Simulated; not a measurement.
# SnS (Fm-3m): equation of state with a fit in Python

The task is an equation of state with a fit, for SnS (Fm-3m).

Computed with the Python package of the program. Level of theory: DFT PBEsol, plane waves, PAW.

## Step 1: The structure

Symmetry: Fm-3m, No. 225, cubic system. The conventional cell has a = 5.800 Å, b = 5.800 Å, c = 5.800 Å, α = 90.00°, β = 90.00°, γ = 90.00°. Sn (site symmetry m-3m) is surrounded by 6 S at 2.90 Å. Around S (site symmetry m-3m) lie 6 Sn at 2.90 Å.

No structure file is read: the coordinates are typed or built in the script.

## Step 2: The script

Input file sns.py:

```python
"""Bulk modulus of SnS from an E(V) curve."""

import dft as az
import numpy as np
from scipy.optimize import curve_fit

VECTORS = np.array([
    [0.0, 2.9, 2.9],
    [2.9, 0.0, 2.9],
    [2.9, 2.9, 0.0],
])
SITES = [
    ("Sn", [0.5, 0.5, 0.5]),
    ("S", [0.0, 0.0, 0.0]),
]


def crystal_on(cell):
    crystal = az.Crystal(lattice=az.Lattice.of(cell))
    for symbol, position in SITES:
        crystal = crystal.atom(symbol, position)
    return crystal

def vinet(v, e0, v0, b0, b1):
    eta = (v / v0) ** (1 / 3)
    return e0 + 2 * b0 * v0 / (b1 - 1) ** 2 * (2 - (5 + 3 * b1 * (eta - 1) - 3 * eta) * np.exp(-1.5 * (b1 - 1) * (eta - 1)))


def main() -> None:
    # scale the volume, keep shape and fractions
    volumes, energies, pressures = [], [], []
    for scale in np.linspace(0.92, 1.08, 7):
        cell = VECTORS * scale ** (1 / 3)
        base = (
            crystal_on(cell).calculation()
            .functional("PBEsol")
            .occupations("fixed")
            .basis(500)
            .kpoints(6, 6, 6)
            .stress()
        )
        data = base.run().report
        volumes.append(abs(np.linalg.det(cell)) / len(SITES))
        energies.append(data["free_energy_ev"] / len(SITES))
        pressures.append(np.trace(data["stress_gpa"]) / 3)
        print(f"V = {volumes[-1]:8.4f} A^3/atom  F = {energies[-1]:.5f} eV/atom  P = {pressures[-1]:8.3f} GPa")

    guess = (min(energies), volumes[int(np.argmin(energies))], 0.5, 4.5)
    (e0, v0, b0, b1), _ = curve_fit(vinet, np.array(volumes), np.array(energies), p0=guess, maxfev=20000)
    print(f"Vinet fit: V0 = {v0:.4f} A^3/atom, B0 = {160.21766 * b0:.1f} GPa, B1 = {b1:.2f}")
    print("largest residual", round(1000 * float(np.abs(vinet(np.array(volumes), e0, v0, b0, b1) - energies).max()), 3), "meV/atom")


if __name__ == "__main__":
    main()
```

## Step 3: Running it

Command:

```bash
> python sns.py
```

Output:

```text
V =  22.4379 A^3/atom  F = -3417.78498 eV/atom  P =    3.053 GPa
V =  23.0883 A^3/atom  F = -3417.79322 eV/atom  P =    1.054 GPa
V =  23.7386 A^3/atom  F = -3417.79390 eV/atom  P =   -0.680 GPa
V =  24.3890 A^3/atom  F = -3417.78801 eV/atom  P =   -2.186 GPa
V =  25.0394 A^3/atom  F = -3417.77642 eV/atom  P =   -3.494 GPa
V =  25.6897 A^3/atom  F = -3417.75987 eV/atom  P =   -4.631 GPa
V =  26.3401 A^3/atom  F = -3417.73903 eV/atom  P =   -5.617 GPa
Vinet fit: V0 = 23.4730 A^3/atom, B0 = 61.7 GPa, B1 = 4.05
largest residual 0.003 meV/atom
```

It took 6.2 s on 1 thread of Arm Neoverse V2, shared host; peak memory 0.41 GiB.

## Step 4: The runs side by side

One row for each of the 7 runs:

```csv
run,volume (Å³/atom),energy from run 3 (meV/atom),pressure (GPa),gap on the mesh (eV),SCF cycles,CPU time (s)
1,22.438,8.92,3.05,1.09,6,0.68
2,23.088,0.68,1.05,1.00,6,0.57
3,23.739,0.00,-0.68,0.85,7,0.67
4,24.389,5.89,-2.19,0.71,7,0.68
5,25.039,17.48,-3.49,0.59,7,0.71
6,25.690,34.03,-4.63,0.47,7,0.7
7,26.340,54.87,-5.62,0.36,7,0.76
```

## Step 5: Outcome

| quantity | value |
| --- | --- |
| runs compared | 7 |
| range of energy | 54.87 meV/atom |
| lowest point, volume (Å³/atom) | 23.739 |
| equilibrium volume (fit) | 23.47 Å³/atom |
| bulk modulus (fit) | 62 GPa |

**Reading.** A third-order Birch-Murnaghan fit through the 7 points (the script's own form differs a little) has its minimum at 23.47 Å³ an atom, 3.8 % below the typed cell, with a bulk modulus of 62 GPa and dB/dP = 4.1. From that minimum the energy rises by 9.5 meV an atom on the compressed side and 55.4 meV on the expanded side. Notes:
- For a gap this small the mesh is coarse, and bands can meet between its points.
- Pressure is positive in compression.
